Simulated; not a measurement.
A run on ZnCdSe2 (R3m) from a database of computed structures left the output below. The cell was relaxed with r2SCAN and then strained (isotropic -4.71 % on every length), with the atoms relaxed again with r2SCAN; k points keep the names of the unstrained zone.

The cell given to it:
```
CELL_PARAMETERS angstrom
1.98149 1.14402 6.53992
-1.98149 1.14402 6.53992
0.00000 -2.28803 6.53992
ATOMIC_POSITIONS crystal
Zn 0.49810 0.49810 0.49810
Cd 0.00322 0.00322 0.00322
Se 0.13130 0.13130 0.13130
Se 0.61738 0.61738 0.61738
```

The output, standing remarks left out:
```
scf.n_extra_bands = 5 over 32 filled bands (N_el = 64.0): the run solves 37 bands
Pseudopotential: Zn, paw, valence charge 12, recommended cutoff 420 eV (normal)
Pseudopotential: Cd, paw, valence charge 20, recommended cutoff 420 eV (normal)
Pseudopotential: Se, paw, valence charge 16, recommended cutoff 420 eV (normal)
Functional definition: PBE
Crystal: 4 atoms, lattice volume = 88.951 Å³
Basis set: ecut = 420 eV, 1755 PW (Γ), FFT grids on a1−a3, a2−a3, a3
Bands: 37, of which v1, the nominal top of the filled ones, is band 32 counted from 1 (31 counted from 0)
Symmetry: 6 space group operations
Space group: R3m (ITA 160)
k-points: 65 of 512 (time reversal used)
preconditioner: auto → Resta (q_TF=auto, 2.583 Å⁻¹)  ε∞=5.2  [insulator: Δε(μ)=1.023 eV  σ=0.020 eV  ℏωp=23.6 eV]
SCF converged after 7 iterations
Free energy (F): -22513.636143 eV
Fermi energy:    9.878088 eV
--- Per-component energies (eV) ---
  E_band       = -1165.878652
  E_kinetic    = 881.040618
  E_local      = -10256.168529
  E_nonlocal   = -545.611478
  E_hartree    = 4862.465004
  E_xc         = -526.417283
  E_vxc        = -475.463699
  E_paw        = -9731.539158
  E_vpaw       = -494.609625
  E_ewald      = -7197.403785
--- Forces (eV/Å), atoms counted from 1 ---
  atom   1  Zn      0.00000      0.00000    -0.04880
  atom   2  Cd      0.00000      0.00000      0.02503
  atom   3  Se      0.00000      0.00000    -0.00771
  atom   4  Se      0.00000      0.00000      0.03150
--- Stress (GPa, compression-positive) ---
       12.801950       0.000000       0.000000
        0.000000      12.801950       0.000000
        0.000000       0.000000      13.670481
  P = ⅓ Tr σ = 13.0915 GPa (130.915 kbar)
--- Band table (eV; the first three rows and the last of 65) ---
  k-point 0: bands = […, 3.5062, 8.0696, 8.0696, 9.0861, 9.3467, 9.3467, 10.3908, 12.0043, 14.8891, 14.8891, …]
  k-point 1: bands = […, 3.6801, 7.1779, 7.8826, 8.2307, 8.9785, 9.0848, 11.4175, 12.7096, 14.5391, 15.1348, …]
  k-point 2: bands = […, 4.0673, 5.8991, 6.7486, 7.4807, 8.3865, 8.5323, 12.4503, 13.2409, 14.2343, 15.3132, …]
  k-point 64: bands = […, 5.8640, 6.0077, 8.2864, 8.2864, 9.0329, 9.0329, 11.5355, 12.5375, 14.6694, 15.1973, …]
```

bands.tsv, columns around the gap (it counts bands from 0):
```tsv
# k_distance	band_27	band_28	band_29	band_30	band_31	band_32	band_33	band_34	band_35
# fermi_ev = 9.878088
# [0, 0, 0] at k_distance = 0.000000
# [-0.5, -0.5, -0.5] at k_distance = 0.480372
# [-0.5, -0.1870665856, -0.8129334144] at k_distance = 1.472663
# [-0.1870665856, 0.1870665856, -0.5] at k_distance = 1.811944
# [0, 0, -0.5] at k_distance = 2.405120
# [0, 0.3435332928, -0.3435332928] at k_distance = 2.973521
# [-0.3435332928, 0, -0.6564667072] at k_distance = 3.298632
# [-0.5, 0, -0.5] at k_distance = 3.794777
# levels_relative_to = fermi_ev
0.000	-1.809	-1.809	-0.792	-0.531	-0.531	0.513	2.126	5.011	5.011
0.480	-3.870	-1.592	-1.592	-0.845	-0.845	1.657	2.659	4.791	5.319
1.473	-5.422	-4.145	-3.586	-2.582	-2.465	3.159	3.383	5.053	5.631
1.812	-5.422	-4.145	-3.586	-2.582	-2.465	3.159	3.383	5.053	5.631
2.405	-5.163	-3.484	-3.308	-2.884	-2.019	2.578	3.622	4.621	5.198
2.974	-5.390	-4.271	-3.539	-2.685	-2.437	3.012	4.134	4.515	5.601
3.299	-5.390	-4.271	-3.539	-2.685	-2.437	3.012	4.134	4.515	5.601
3.795	-5.523	-3.265	-3.142	-1.714	-1.491	1.800	2.152	2.920	5.700
```
In order the rows are Γ, T, H₂, H₀, L, S₀, S₂, F.

Question: Which of these blocks stood in the input: relax, gw, phonons, dielectric, magnetization (spin_orbit)?

Answer: None of them. A single point prints forces and stress when the output block asks for them.

Question: Which k mesh was typed?

Answer: 8×8×8, Γ-centred.

Question: How were the bands filled?

Answer: With smearing of width σ = 0.02 eV (Fermi-Dirac in this run).

Run as `dft run input.yaml --threads 4 --pin off --max-ram 4608MiB --backend cpu --events-out ev --progress --plain --runs-dir out`. Wall time 6.5 s on 4 threads of Arm Neoverse V1, with other jobs on the host, load about 0.3 per core; peak host memory 0.49 GiB.

Calculated for a static, non-magnetic cell.

Spin-orbit coupling is left out.
